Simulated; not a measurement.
**Computed properties of Sr2HN (R-3m)**

All numbers come from a plane-wave code. No magnetic order and no zero-point or thermal motion.

Structure: Sr2HN (R-3m) from a database structure, at its r2SCAN minimum. It is trigonal, R-3m (No. 166); a = 3.806 Å, c = 18.934 Å in the conventional setting, 19.79 Å³ an atom. Sr is surrounded by 3 N at 2.58 Å and 3 H at 2.84 Å; H is surrounded by 6 Sr at 2.84 Å; N is surrounded by 6 Sr at 2.58 Å.

```
Sr H N
1.0
     1.90284    1.09860    6.31133
    -1.90284    1.09860    6.31133
     0.00000   -2.19721    6.31133
Sr H N
2 1 1
Direct
  0.76152 0.76152 0.76152
  0.23848 0.23848 0.23848
  0.00000 0.00000 0.00000
  0.50000 0.50000 0.50000
```

Relaxed lattice by functional, symmetry kept:
```tsv
functional	k mesh	a (Å)	c (Å)	volume (Å³/atom)
PBE	8×8×8	3.819	19.036	20.03
r2SCAN	8×8×8	3.806	18.934	19.79
PBEsol	8×8×8	3.766	18.729	19.17
LDA	8×8×8	3.722	18.465	18.46
HSE06	6×6×6	3.800	18.979	19.78
```

Band edges at fixed r2SCAN geometry:

| level | k mesh | gap (eV) | kind | edges | least direct gap (eV) | rough cost |
| --- | --- | --- | --- | --- | --- | --- |
| LDA | 8×8×8 | 1.72 | indirect | T–H₂ (0.70) → L | 1.74 | 7 core-seconds |
| PBE | 8×8×8 | 1.84 | indirect | T–H₂ (0.70) → L | 1.85 | 9 core-seconds |
| PBE+SOC | 8×8×8 | 1.83 | indirect | T–H₂ (0.70) → L | 1.84 | 50 core-seconds |
| r2SCAN | 8×8×8 | 2.11 | indirect | T–H₂ (0.70) → L | 2.12 | 17 core-seconds |
| HSE06 | 6×6×6 | 2.72 | indirect | T–H₂ (0.70) → L | 2.72 | 6 core-minutes |
| HSE06+SOC | 4×4×4 | 2.71 | direct | L | 2.71 | 7 core-minutes |
| DDH-PBE0 | 6×6×6 | 2.96 | indirect | T–H₂ (0.70) → L | 2.96 | 6 core-minutes |
| PBE0 | 6×6×6 | 3.42 | direct | L | 3.42 | 6 core-minutes |
| G0W0@PBE (236 empty bands, 120 eV, 4×4×4) | 4×4×4 | 2.50 | – | L (mesh) | – | 4 core-minutes |
| G0W0@PBE (586 empty bands, 220 eV, 4×4×4) | 4×4×4 | 2.64 | – | L (mesh) | – | 30 core-minutes |

PBE: smearing of 0.02 eV; the others have fixed occupations.
Wave cutoffs: 420 eV, 500 eV (r2SCAN).
Points off the special ones are mesh points or PBE's searched band edges, reused at the other levels. Set aside, since their points miss a band edge that the other levels read or their mesh is too coarse: LC-ωPBE.
The G0W0 gap is PBE's gap over the path plus the quasiparticle shift read on the mesh. G0W0 values are finite-basis, finite-mesh values.
Costs come from shared machines and give only the order; PBE's includes the band path. The runs had 2 threads of Arm Neoverse V1, on a shared host.

HSE06 gives an indirect gap of 2.720 eV, from T–H₂ (0.70 of the way from T) to L; the least direct gap is 2.720 eV at L. Least and direct gap differ so little that the kind isn't settled. Spin-orbit coupling changes the PBE gap by 0.00 eV, to 1.83 eV.

Taking G0W0@PBE (586 empty bands, 220 eV, 4×4×4), 2.64 eV, as the yardstick (a computed one, not at the basis limit), HSE06 comes nearest, +0.08 eV off, at about 20 times r2SCAN's cost; G0W0 itself took about 110 times r2SCAN's cost. The others: DDH-PBE0 +0.32, r2SCAN -0.53, PBE0 +0.78, PBE -0.80, LDA -0.92 eV. The yardstick still moved by +0.14 eV in its last step of bands and cutoff, so this order can change. r2SCAN covers 31 % of the step from PBE to HSE06, while HSE06 needs about 20 times r2SCAN's cost (on a coarser mesh). Direct and least gap lie within 0.04 eV at some levels, so the kind of gap isn't settled.

r2SCAN (ground state on 6×6×6): The electronic dielectric tensor ε∞ is 5.13 along x and y, 4.85 along z. Born charges, averaged over directions: Sr +2.18, H -1.22, N -3.14 e. PBE (ground state on 6×6×6): The clamped-ion dielectric constant comes out as 5.68 along x and y, 5.38 along z. Born charges, averaged over directions: Sr +2.20, H -1.24, N -3.16 e.

On the PBEsol cell (a = 3.766 Å, c = 18.729 Å), with PBEsol: All optical modes at Γ are real, from 107 to 699 cm⁻¹ without the longitudinal term; this says nothing of other wave vectors. With the long-range field the highest mode reaches 815 cm⁻¹. The clamped-ion dielectric constant comes out as 5.90 along x and y, 5.62 along z. With the ions relaxed, ε⁰ is 24.5 along x and y, 13.1 along z. Born charges, averaged over directions: Sr +2.22, H -1.21, N -3.22 e.

Only the levels marked +SOC include spin-orbit coupling.

The meshes of the hybrids are coarse, so their gaps aren't converged to the digits shown.
